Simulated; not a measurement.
A plane-wave DFT run (scalar-relativistic PAW potentials unless the input names others): input and command.

```yaml
crystal:
  lattice:
    - [4.2161367374, 0.0, 0.0]
    - [0.0, 4.2161367374, 0.0]
    - [0.0, 0.0, 4.2161367374]
  atoms:
    - { symbol: W, position: [0.5, 0.5, 0.0169292911] }
    - { symbol: W, position: [0.0, 0.5, 0.4914606071] }
    - { symbol: W, position: [0.5, 0.0, 0.4914606071] }
    - { symbol: "N", position: [0.5, 0.5, 0.5462508719] }
    - { symbol: "N", position: [0.5, 0.0, -0.0194485027] }
    - { symbol: "N", position: [0.0, 0.5, -0.0194485027] }
    - { symbol: "N", position: [0.0, 0.0, 0.4946082316] }
basis:
  ecutwfc: 420
kpoints:
  mp_grid: { grid: [10, 10, 10] }
hamiltonian:
  xc: pbe
scf:
  max_iter: 50
output:
  forces: true
  eigenvalues: true
  stress: true
```

```bash
dft run input.yaml --threads 2 --pin off --max-ram 5120MiB --backend cpu --events-out ev --progress --plain --runs-dir out
```

Problem. What will the program do with this input?

Solution. The program refuses it, because of no occupation method (scf.occupations: {"method": "gaussian", "width": 0.15} → not typed). With the sound run's settings it is accepted.

Abridged log:
```
Error: YAML parse error: `scf.occupations.method` is required: fixed only where the cell keeps a band gap throughout the run, explicit beside scf.occupations.values (under evaluate: without them), else a smearing such as fermi_dirac (scf.occupations.width is optional; its entry in the input reference gives the default)
```